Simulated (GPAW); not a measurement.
# Nd3AlC (Pm-3m) in GPAW: convergence with smearing width (eV)

Aim: find how far smearing width (eV) must go before the results for Nd3AlC settle, at PBE. This setting moves, with any that are tied to it; all else stays.

Everything below comes from runs of GPAW 26.7.0. Logs are shortened: lines on timing, memory, paths and dates and some standing lists are left out, and cuts for length are marked. The log counts tension as positive stress, the text compression.

### Step 1. Starting point

Symmetry: Pm-3m, No. 221, cubic system. The conventional cell has a = 5.100 Å, b = 5.100 Å, c = 5.100 Å, α = 90.00°, β = 90.00°, γ = 90.00°. Around Nd (site symmetry 4/mmm) lie 2 C at 2.55 Å. Around Al (site symmetry m-3m) lie 12 Nd at 3.61 Å. Around C (site symmetry m-3m) lie 6 Nd at 2.55 Å.

The cell comes from a database or a generator and needn't be the stable form of this composition.

### Step 2. With smearing width (eV) 0.5

run.py reads:

```python
from ase.dft.bandgap import bandgap
from ase.io import read, write
from ase.units import GPa
from gpaw import GPAW, PW

atoms = read('POSCAR')
atoms.set_initial_magnetic_moments([3.0, 3.0, 3.0, 0.0, 0.0])

calc = GPAW(mode=PW(800),
            xc='PBE',
            kpts={'size': (3, 3, 3), 'gamma': True},
            occupations={'name': 'fermi-dirac', 'width': 0.5},
            nbands=52,
            convergence={'density': 1e-05, 'energy': 1e-05},
            maxiter=100,
            txt='gpaw.txt')
atoms.calc = calc
energy = atoms.get_potential_energy()
forces = atoms.get_forces()
stress = atoms.get_stress()
calc.write('gs.gpw')
write('result.traj', atoms)
print(f'Energy: {energy:.6f} eV')
print('Forces (eV/A):')
print(forces.round(4))
print('Stress (GPa):', (stress / GPa).round(3))
print('Moments:', calc.get_magnetic_moments().round(3))
print('Fermi level:', round(calc.get_fermi_level(), 4), 'eV')
print(f'Gap: {bandgap(calc)[0]:.4f} eV, direct: {bandgap(calc, direct=True)[0]:.4f} eV')
```

POSCAR reads:

```
Nd3AlC
1.0
    5.1001220000      0.0000000000      0.0000000000
    0.0000000000      5.1001220000      0.0000000000
    0.0000000000      0.0000000000      5.1001220000
Nd Al C
3 1 1
Direct
    0.0000000000      0.5000000000      0.5000000000
    0.5000000000      0.0000000000      0.5000000000
    0.5000000000      0.5000000000      0.0000000000
    0.0000000000      0.0000000000      0.0000000000
    0.5000000000      0.5000000000      0.5000000000
```

Potentials or basis: GPAW PAW data sets (gpaw-data 1.2.1), pw.

The run is started by

```bash
OMP_NUM_THREADS=1 python run.py
```

gpaw.txt:

```text
__  _  _
 | _ |_)|_||  |
 |__||  | ||/\| - 26.7.0

Input parameters:
  mode=PW(ecut=800.0),
  convergence={'density': 1e-05, 'energy': 1e-05},
  kpts=MonkhorstPack(size=(3, 3, 3), gamma=True),
  maxiter=100,
  nbands=52,
  occupations=Occupations(name='fermi-dirac', width=0.5),
  xc=XC(name='PBE')

Diagonalizing LCAO Hamiltonian
Converting LCAO to pw mode
    .------------.
   /|            |
  / |            |
 *  |            |
 | Nd    C       |
 |  |            |
 |  .---Nd-------.
 | /     Nd     /
 |/            /
 Al-----------*

Atoms  # Å, Bohr magnetons
|   | symbol |        x |        y |        z |    initial magnetic moments |
|---|--------|----------|----------|----------|-----------------------------|
| 0 |     Nd | 0.000000 | 2.550061 | 2.550061 | ( 0.0000,  0.0000,  3.0000) |
| 1 |     Nd | 2.550061 | 0.000000 | 2.550061 | ( 0.0000,  0.0000,  3.0000) |
| 2 |     Nd | 2.550061 | 2.550061 | 0.000000 | ( 0.0000,  0.0000,  3.0000) |
| 3 |     Al | 0.000000 | 0.000000 | 0.000000 | ( 0.0000,  0.0000,  0.0000) |
| 4 |      C | 2.550061 | 2.550061 | 2.550061 | ( 0.0000,  0.0000,  0.0000) |

Unit cell  # Å
| periodic |        x |        y |        z |  lengths |    angles |
|----------|----------|----------|----------|----------|-----------|
|      yes | 5.100122 | 0.000000 | 0.000000 | 5.100122 | 90.000000 |
|      yes | 0.000000 | 5.100122 | 0.000000 | 5.100122 | 90.000000 |
|      yes | 0.000000 | 0.000000 | 5.100122 | 5.100122 | 90.000000 |

Number of symmetries: 48
Symmetry operations  # r_c * U_cc + t_c -> r_c
|    | kind |            matrix            |
|----|------|------------------------------|
|  0 |  E   |  1, 0, 0,  0, 1, 0,  0, 0, 1 |
|  1 |  σ   |  1, 0, 0,  0, 1, 0,  0, 0,-1 |
|  2 |  σ   |  1, 0, 0,  0, 0, 1,  0, 1, 0 |
|  3 |  C4  |  1, 0, 0,  0, 0, 1,  0,-1, 0 |
|  4 |  C4  |  1, 0, 0,  0, 0,-1,  0, 1, 0 |
|  5 |  σ   |  1, 0, 0,  0, 0,-1,  0,-1, 0 |
|  6 |  σ   |  1, 0, 0,  0,-1, 0,  0, 0, 1 |
|  7 |  C2  |  1, 0, 0,  0,-1, 0,  0, 0,-1 |
|  8 |  σ   |  0, 1, 0,  1, 0, 0,  0, 0, 1 |
|  9 |  C2  |  0, 1, 0,  1, 0, 0,  0, 0,-1 |
| 10 |  C3  |  0, 1, 0,  0, 0, 1,  1, 0, 0 |
| 11 |  S6  |  0, 1, 0,  0, 0, 1, -1, 0, 0 |
| 12 |  S6  |  0, 1, 0,  0, 0,-1,  1, 0, 0 |
| 13 |  C3  |  0, 1, 0,  0, 0,-1, -1, 0, 0 |
| 14 |  C4  |  0, 1, 0, -1, 0, 0,  0, 0, 1 |
| 15 |  S4  |  0, 1, 0, -1, 0, 0,  0, 0,-1 |
| 16 |  C3  |  0, 0, 1,  1, 0, 0,  0, 1, 0 |
| 17 |  S6  |  0, 0, 1,  1, 0, 0,  0,-1, 0 |
| 18 |  σ   |  0, 0, 1,  0, 1, 0,  1, 0, 0 |
| 19 |  C4  |  0, 0, 1,  0, 1, 0, -1, 0, 0 |
| 20 |  C2  |  0, 0, 1,  0,-1, 0,  1, 0, 0 |
| 21 |  S4  |  0, 0, 1,  0,-1, 0, -1, 0, 0 |
| 22 |  S6  |  0, 0, 1, -1, 0, 0,  0, 1, 0 |
| 23 |  C3  |  0, 0, 1, -1, 0, 0,  0,-1, 0 |
| 24 |  S6  |  0, 0,-1,  1, 0, 0,  0, 1, 0 |
| 25 |  C3  |  0, 0,-1,  1, 0, 0,  0,-1, 0 |
| 26 |  C4  |  0, 0,-1,  0, 1, 0,  1, 0, 0 |
| 27 |  σ   |  0, 0,-1,  0, 1, 0, -1, 0, 0 |
| 28 |  S4  |  0, 0,-1,  0,-1, 0,  1, 0, 0 |
| 29 |  C2  |  0, 0,-1,  0,-1, 0, -1, 0, 0 |
| 30 |  C3  |  0, 0,-1, -1, 0, 0,  0, 1, 0 |
| 31 |  S6  |  0, 0,-1, -1, 0, 0,  0,-1, 0 |
| 32 |  C4  |  0,-1, 0,  1, 0, 0,  0, 0, 1 |
| 33 |  S4  |  0,-1, 0,  1, 0, 0,  0, 0,-1 |
| 34 |  S6  |  0,-1, 0,  0, 0, 1,  1, 0, 0 |
| 35 |  C3  |  0,-1, 0,  0, 0, 1, -1, 0, 0 |
| 36 |  C3  |  0,-1, 0,  0, 0,-1,  1, 0, 0 |
[... 122 lines left out ...]
    |    d |        |       0.000 |    0.635 |

    Using partial waves for C as LCAO basis

Reference energy: -793273.734960  # eV

eigensolver:
  PPCG
  Converge bands: occupied
  niter=2

density mixing:
  MSR1-Mixer
  Pratt-step length: 0.05
  Maximum mixing coefficient: 0.75
  Old densities: 10
  SVD Regularization: 0.005
  Good broyden scale: 1.0
  Trust region scale: 1.0
  Backstep threshold: 4.0
  History deletion threshold: 6.0
  Fourier metric: weight=20.0, sigma=0.015

occupation numbers:
  Fermi-Dirac:
    width: 0.5000  # eV

poisson solver:
  ecut: 6400.0  # eV

xc functional:
  name: PBE with 2 nearest neighbor stencil

convergence criteria:
- Maximum integral of absolute [dens]ity change: 1e-05 electrons / valence electron
- Maximum [total energy] change in last 3 cyles: 1e-05 eV / valence electron
- Maximum integral of absolute [eigenst]ate change: 4e-08 eV^2 / valence electron
maximum number of iterations: 100

SCF iterations
|iter     | |      energy | eigst |  dens |  magmom |
|---------|-|-------------|-------|-------|---------|
|iter:   1| |  -70.579486 | +0.72 |       |  +9.0256|
|iter:   2| |  -45.005307 | +0.01 | -0.27 |  +8.6351|
|iter:   3| |  -37.804028 | +0.45 | -0.47 |  +8.1260|
|iter:   4| |  -32.260981 | -0.28 | -0.50 |  +8.4290|
|iter:   5| |  -32.017617 | -1.24 | -1.32 |  +8.5607|
|iter:   6| |  -32.776117 | -0.94 | -1.22 |  +8.7894|
|iter:   7| |  -32.166059 | -1.30 | -1.21 |  +9.2103|
|iter:   8| |  -32.170862 | -2.13 | -1.97 |  +9.4935|
|iter:   9| |  -32.213196 | -2.81 | -1.91 |  +9.5974|
|iter:  10| |  -32.210359 | -4.17 | -2.68 |  +9.6301|
|iter:  11| |  -32.210536 | -4.80 | -3.22 |  +9.6441|
|iter:  12| |  -32.211389 | -5.58 | -3.46 |  +9.6485|
|iter:  13| |  -32.211547 | -5.62 | -3.63 |  +9.6535|
|iter:  14| |  -32.211521c| -6.15 | -4.14 |  +9.6550|
|iter:  15| |  -32.211555c| -7.09 | -4.93 |  +9.6550|
|iter:  16| |  -32.211539c| -7.62c| -5.18c|  +9.6549|

Converged in 16 steps
Energy contributions relative to reference atoms: (reference = -793273.734960)

Energy contributions:
  Kinetic:        -118.673920
  Coulomb:         100.054465
  Zero:              5.156247
  External:          0.000000
  Xc:              -13.404399
  Entropy:         -10.687865
  Spinorbit:         0.000000
  ----------------------------
  Free energy:     -37.555472
  Extrapolated:    -32.211539

dipole moment: (-40.025516, -40.025516, -40.025516)  # |e|*Ang

Total magnetic moment: (0.000000, 0.000000, 9.654946)

Local magnetic moments
|        x |        y |         z |
|----------|----------|-----------|
| 0.000000 | 0.000000 |  2.944771 |  # Nd   0
| 0.000000 | 0.000000 |  2.944771 |  # Nd   1
| 0.000000 | 0.000000 |  2.944771 |  # Nd   2
| 0.000000 | 0.000000 | -0.013899 |  # Al   3
| 0.000000 | 0.000000 | -0.054359 |  # C    4

Fermi level: 8.150
Eigenvalues  # (at kpt = [0.000, 0.000, 0.000])
| band index |      eig [eV] | occ [0-1] |      eig [eV] | occ [0-1] |
|------------|---------------|-----------|---------------|-----------|
|          0 |       -29.054 |     1.000 |       -27.611 |     1.000 |
|        ... |               |           |               |           |
|         16 |         7.300 |     0.845 |         7.998 |     0.575 |
|         17 |         7.391 |     0.820 |         7.998 |     0.575 |
|         18 |         7.391 |     0.820 |         7.998 |     0.575 |
|         19 |         7.730 |     0.698 |         8.238 |     0.456 |
|         20 |         7.730 |     0.698 |         8.238 |     0.456 |
|         21 |         7.730 |     0.698 |         8.238 |     0.456 |
[... 8 lines left out ...]
|         30 |         8.255 |     0.448 |        10.276 |     0.014 |
|         31 |         8.255 |     0.448 |        10.276 |     0.014 |
|        ... |               |           |               |           |
|         51 |        13.007 |     0.000 |        13.576 |     0.000 |

No gap
No difference between direct/indirect transitions

Forces  # eV/Ang
|        x |        y |        z |
|----------|----------|----------|
|  0.00000 |  0.00000 |  0.00000 |  # Nd   0
|  0.00000 |  0.00000 |  0.00000 |  # Nd   1
|  0.00000 |  0.00000 |  0.00000 |  # Nd   2
| -0.00000 | -0.00000 | -0.00000 |  # Al   3
|  0.00000 | -0.00000 |  0.00000 |  # C    4

Stress tensor  # eV/Ang^3
|        x |        y |        z |
|----------|----------|----------|
| 0.001530 | 0.000000 | 0.000000 |
| 0.000000 | 0.001530 | 0.000000 |
| 0.000000 | 0.000000 | 0.001530 |

# Writing to gs.gpw (mode='')
```

stdout:

```text
Energy: -32.211539 eV
Forces (eV/A):
[[ 0.  0.  0.]
 [ 0.  0.  0.]
 [ 0.  0.  0.]
 [-0. -0. -0.]
 [ 0. -0.  0.]]
Stress (GPa): [0.245 0.245 0.245 0.    0.    0.   ]
Moments: [ 2.945  2.945  2.945 -0.014 -0.054]
Fermi level: 8.1497 eV
Gap: 0.0000 eV, direct: 0.0000 eV
```

Run time: 2 min. Hardware: 1 thread of Arm Neoverse V1, shared host; peak memory 0.35 GiB.

Results:

```
Free energy            : -37.5555 eV
Pressure               : -0.2 GPa
Band gap on the k mesh : none (metal or under the smearing width)
Net moment             : 9.65 μB per cell
Site moments           : Nd +2.94; Al -0.01; C -0.05 μB
```

### Step 3. With smearing width (eV) 0.3

Edit run.py of step 2 so:

```diff
@@ -11,3 +11,3 @@
             kpts={'size': (3, 3, 3), 'gamma': True},
-            occupations={'name': 'fermi-dirac', 'width': 0.5},
+            occupations={'name': 'fermi-dirac', 'width': 0.3},
             nbands=52,
```

POSCAR is that of step 2.

Potentials or basis: GPAW PAW data sets (gpaw-data 1.2.1), pw.

The run is started by

```bash
OMP_NUM_THREADS=1 python run.py
```

It took 2.1 min on 1 thread of Arm Neoverse V1, shared host; peak memory 0.35 GiB.

Results:

```
Free energy            : -33.7345 eV
Pressure               : -1.3 GPa
Band gap on the k mesh : none (metal or under the smearing width)
Net moment             : 10.27 μB per cell
Site moments           : Nd +3.13; Al -0.02; C -0.08 μB
```

### Step 4. With smearing width (eV) 0.2

Edit run.py of step 3 so:

```diff
@@ -11,3 +11,3 @@
             kpts={'size': (3, 3, 3), 'gamma': True},
-            occupations={'name': 'fermi-dirac', 'width': 0.3},
+            occupations={'name': 'fermi-dirac', 'width': 0.2},
             nbands=52,
```

POSCAR is that of step 3.

The run is started by

```bash
OMP_NUM_THREADS=1 python run.py
```

It took 2.2 min on 1 thread of Arm Neoverse V1, shared host; peak memory 0.34 GiB.

Results (log left out):

```yaml
Free_energy: -32.1300 eV
Pressure: -1.9 GPa
Band_gap_on_the_k_mesh: none (metal or under the smearing width)
Net_moment: 10.22 μB per cell
Site_moments: Nd +3.14; Al -0.02; C -0.10 μB
```

### Step 5. With smearing width (eV) 0.15

Edit run.py of step 4 so:

```diff
@@ -11,3 +11,3 @@
             kpts={'size': (3, 3, 3), 'gamma': True},
-            occupations={'name': 'fermi-dirac', 'width': 0.2},
+            occupations={'name': 'fermi-dirac', 'width': 0.15},
             nbands=52,
```

POSCAR is that of step 4.

The run is started by

```bash
OMP_NUM_THREADS=1 python run.py
```

It took 2.2 min on 1 thread of Arm Neoverse V1, shared host; peak memory 0.35 GiB.

Results (log left out):

| Quantity | Value |
| --- | --- |
| Free energy | -31.4120 eV |
| Pressure | -2.3 GPa |
| Band gap on the k mesh | none (metal or under the smearing width) |
| Net moment | 10.15 μB per cell |
| Site moments | Nd +3.13; Al -0.03; C -0.12 μB |

### Step 6. With smearing width (eV) 0.1

Edit run.py of step 5 so:

```diff
@@ -11,3 +11,3 @@
             kpts={'size': (3, 3, 3), 'gamma': True},
-            occupations={'name': 'fermi-dirac', 'width': 0.15},
+            occupations={'name': 'fermi-dirac', 'width': 0.1},
             nbands=52,
```

POSCAR is that of step 5.

Potentials or basis: GPAW PAW data sets (gpaw-data 1.2.1), pw.

The run is started by

```bash
OMP_NUM_THREADS=1 python run.py
```

Run time: 2.5 min. Hardware: 1 thread of Arm Neoverse V1, shared host; peak memory 0.35 GiB.

Results (log left out):

```yaml
Free_energy: -30.7746 eV
Pressure: -2.8 GPa
Band_gap_on_the_k_mesh: none (metal or under the smearing width)
Net_moment: 10.04 μB per cell
Site_moments: Nd +3.12; Al -0.03; C -0.14 μB
```

### Step 7. With smearing width (eV) 0.05

Edit run.py of step 6 so:

```diff
@@ -11,3 +11,3 @@
             kpts={'size': (3, 3, 3), 'gamma': True},
-            occupations={'name': 'fermi-dirac', 'width': 0.1},
+            occupations={'name': 'fermi-dirac', 'width': 0.05},
             nbands=52,
```

POSCAR is that of step 6.

The run is started by

```bash
OMP_NUM_THREADS=1 python run.py
```

It took 2.7 min on 1 thread of Arm Neoverse V1, shared host; peak memory 0.35 GiB.

It converged, with:

- Free energy: -30.2678 eV
- Pressure: -3.3 GPa
- Band gap on the k mesh: none (metal or under the smearing width)
- Net moment: 9.88 μB per cell
- Site moments: Nd +3.11; Al -0.04; C -0.15 μB

### Step 8. With smearing width (eV) 0.025

Edit run.py of step 7 so:

```diff
@@ -11,3 +11,3 @@
             kpts={'size': (3, 3, 3), 'gamma': True},
-            occupations={'name': 'fermi-dirac', 'width': 0.05},
+            occupations={'name': 'fermi-dirac', 'width': 0.025},
             nbands=52,
```

POSCAR is that of step 7.

The run is started by

```bash
OMP_NUM_THREADS=1 python run.py
```

Wall time 3 min (1 thread of Arm Neoverse V1, shared host); peak memory 0.35 GiB.

The run converged. Its results:

| Item | Value |
| --- | --- |
| Free energy | -30.0968 eV |
| Pressure | -3.5 GPa |
| Band gap on the k mesh | none (metal or under the smearing width) |
| Net moment | 9.86 μB per cell |
| Site moments | Nd +3.11; Al -0.04; C -0.16 μB |

### Step 9. With smearing width (eV) 0.01

Edit run.py of step 8 so:

```diff
@@ -11,3 +11,3 @@
             kpts={'size': (3, 3, 3), 'gamma': True},
-            occupations={'name': 'fermi-dirac', 'width': 0.025},
+            occupations={'name': 'fermi-dirac', 'width': 0.01},
             nbands=52,
```

POSCAR is that of step 8.

Potentials or basis: GPAW PAW data sets (gpaw-data 1.2.1), pw.

The run is started by

```bash
OMP_NUM_THREADS=1 python run.py
```

It took 2.9 min on 1 thread of Arm Neoverse V1, shared host; peak memory 0.35 GiB.

It converged, with:

- Free energy: -30.0395 eV
- Pressure: -3.6 GPa
- Band gap on the k mesh: none (metal or under the smearing width)
- Net moment: 9.95 μB per cell
- Site moments: Nd +3.11; Al -0.04; C -0.16 μB

### Step 10. The series at a glance

```
smearing width (eV)  energy less the tightest run, at zero smearing (meV/atom)  pressure (GPa)  largest site moment (μB)  SCF cycles  CPU time (s)  peak memory (GiB)
                0.5                                                    -436.62           -0.25                      2.94          16           120               0.35
                0.3                                                    -230.12           -1.29                      3.13          17           130               0.35
                0.2                                                    -120.45           -1.95                      3.14          17           130               0.34
               0.15                                                     -71.86           -2.35                      3.13          18           130               0.35
                0.1                                                     -32.40           -2.82                      3.12          21           150               0.35
               0.05                                                      -6.74           -3.31                      3.11          22           160               0.35
              0.025                                                      -0.68           -3.49                      3.11          24           180               0.35
               0.01                                                       0.00           -3.57                      3.11          23           170               0.35
```

Against the tightest run, the energy stays within 1 meV/atom from 0.025 on; the pressure stays within 0.1 GPa from 0.025 on; the largest site moment stays within 0.02 μB from 0.15 on. Narrower smearing needs a denser k mesh, so at a fixed mesh the narrowest width isn't the most accurate. The tightest run that finished is the yardstick and may itself not be fully converged.

Caveats: all runs use coarse meshes; one-centre terms of the f shell are cut off; the magnetic or orbital state may not be the lowest; spin-orbit coupling is left out, which moves the levels of the heavy elements; without U or exact exchange the f levels are misplaced, which can close gaps and shift moments and volumes.
